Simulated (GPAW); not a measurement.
# ZrPbO3 in GPAW: the effect of target pressure

The system is ZrPbO3.

```
Pb Zr O
1.0
     4.20893    0.00000    0.00000
     0.00000    4.20893    0.00000
     0.00000    0.00000    4.20893
Pb Zr O
1 1 3
Direct
  0.50000 0.50000 0.50000
  0.00000 0.00000 0.00000
  0.00000 0.50000 0.00000
  0.00000 0.00000 0.50000
  0.50000 0.00000 0.00000
```

The cell is a database's computed one.

Alike in all runs:

| Item | Value |
| --- | --- |
| Program | GPAW 26.7.0 |
| Task | relaxation of cell and atoms |
| Functional | PBEsol |
| Potentials or basis | PAW data sets generated in the run's folder for this functional |
| Cutoff | 800 eV |
| Basis | pw |
| k mesh | 6 × 6 × 6 |
| Occupations | fermi-dirac, width 0.05 eV |
| Spin | no spin polarisation |

Each run relaxes the cell or the atoms first.

```csv
target pressure,target pressure,relaxed volume (Å³/atom)
0 GPa,-,?
2 GPa,2 GPa,13.95
5 GPa,5 GPa,13.73
10 GPa,10 GPa,13.39
20 GPa,20 GPa,12.82
30 GPa,30 GPa,12.36
```

Q: What does the run with target pressure 0 GPa give?

A: Relaxed volume 14.11 Å³/atom.

Worked out: In Murnaghan's law V^(-B') rises as a straight line in P. The other rows fit best with B' = 4.1, V0 = 14.11 Å³/atom and B0 = 170 GPa, which gives 14.11 Å³/atom at 0 GPa, against the run's 14.11.

Caveats: the real-space grid changes only in steps as the cell moves; the volume moved by over 15 % at a fixed basis, so the end points are rough (some runs).

Timing: 6 timed runs behind this (PBEsol cell relaxation; inputs of 5 atoms) took 2.6 to 3.3 min of wall time each (median 3 min), on one thread of Arm Neoverse V2. The hosts were shared, so the times are rough.
